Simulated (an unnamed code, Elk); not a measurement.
**Density of states of In**

```cif
data_structure
_symmetry_space_group_name_H-M 'I4/mmm'
_symmetry_Int_Tables_number 139
_cell_length_a 3.2523
_cell_length_b 3.2523
_cell_length_c 4.9479
_cell_angle_alpha 90.000
_cell_angle_beta 90.000
_cell_angle_gamma 90.000
_cell_volume 52.34
loop_
_atom_site_label
_atom_site_type_symbol
_atom_site_symmetry_multiplicity
_atom_site_Wyckoff_symbol
_atom_site_fract_x
_atom_site_fract_y
_atom_site_fract_z
_atom_site_occupancy
In1 In 2 a 0.00000 0.00000 0.00000 1
```

The runs use the primitive cell with vectors (-1.626, 1.626, 2.474), (1.626, -1.626, 2.474), (1.626, 1.626, -2.474) Å, to which the k mesh refers.

The cell is COD entry 9017523, as deposited and not checked against the literature; nothing was relaxed.

Spin–orbit coupling is left out, though it moves levels of the heavy atoms by tenths of an eV or more.

All numbers below come from DFT, PBE, all-electron APW+lo, Dirac cores, scalar-relativistic bands (Elk 11.2.3 with local patches).

Settings: a Γ-centred 12×12×12 k mesh, Fermi–Dirac smearing of 0.0544 eV, R·Kmax = 8 on the mean sphere radius, lmax = 10, no spin polarisation; the unnamed code's LAPW agrees with Elk's plain run of this crystal in finding no gap (where the two part, Elk's levels and gaps are left out).

States per eV and cell, averaged over 0.6 eV, from -5.5 to 3.5 eV, with energies (bin centres) from the Fermi level; empty bins are left out. The partial columns, the largest 4 alone, are parts inside the muffin-tin spheres by angular momentum, or the part between the spheres (interstitial), summed over atoms of an element.

| E (eV) | total | interstitial | In p | In s | In d |
| --- | --- | --- | --- | --- | --- |
| -5.3 | 0.33 | 0.16 | 0.03 | 0.13 | 0.01 |
| -4.8 | 0.40 | 0.19 | 0.04 | 0.16 | 0.01 |
| -4.2 | 0.42 | 0.19 | 0.04 | 0.18 | 0.01 |
| -3.6 | 0.36 | 0.16 | 0.04 | 0.16 | 0.01 |
| -3.0 | 0.35 | 0.15 | 0.04 | 0.15 | 0.01 |
| -2.4 | 0.33 | 0.16 | 0.06 | 0.11 | 0.01 |
| -1.9 | 0.30 | 0.16 | 0.08 | 0.05 | 0.01 |
| -1.3 | 0.41 | 0.22 | 0.12 | 0.05 | 0.01 |
| -0.7 | 0.59 | 0.31 | 0.18 | 0.08 | 0.02 |
| -0.1 | 0.45 | 0.23 | 0.13 | 0.08 | 0.01 |
| 0.5 | 0.43 | 0.22 | 0.13 | 0.07 | 0.02 |
| 1.0 | 0.50 | 0.26 | 0.15 | 0.07 | 0.02 |
| 1.6 | 0.52 | 0.27 | 0.16 | 0.06 | 0.02 |
| 2.2 | 0.52 | 0.27 | 0.17 | 0.05 | 0.02 |
| 2.8 | 0.57 | 0.30 | 0.19 | 0.05 | 0.03 |
| 3.3 | 0.62 | 0.32 | 0.22 | 0.04 | 0.03 |

Problem. Which of the resolved shells contributes most within 0.3 eV of the Fermi level?

Solution. In p, with 29 % of all states there; In s follows with 17 %.

Problem. Where is the centre of the filled In d states between -15 eV and the top of the filled states?

Solution. -14.40 eV from the Fermi level.

Wall time: unnamed code, 22 s, on one thread (processor not recorded). The unnamed code was a development build.
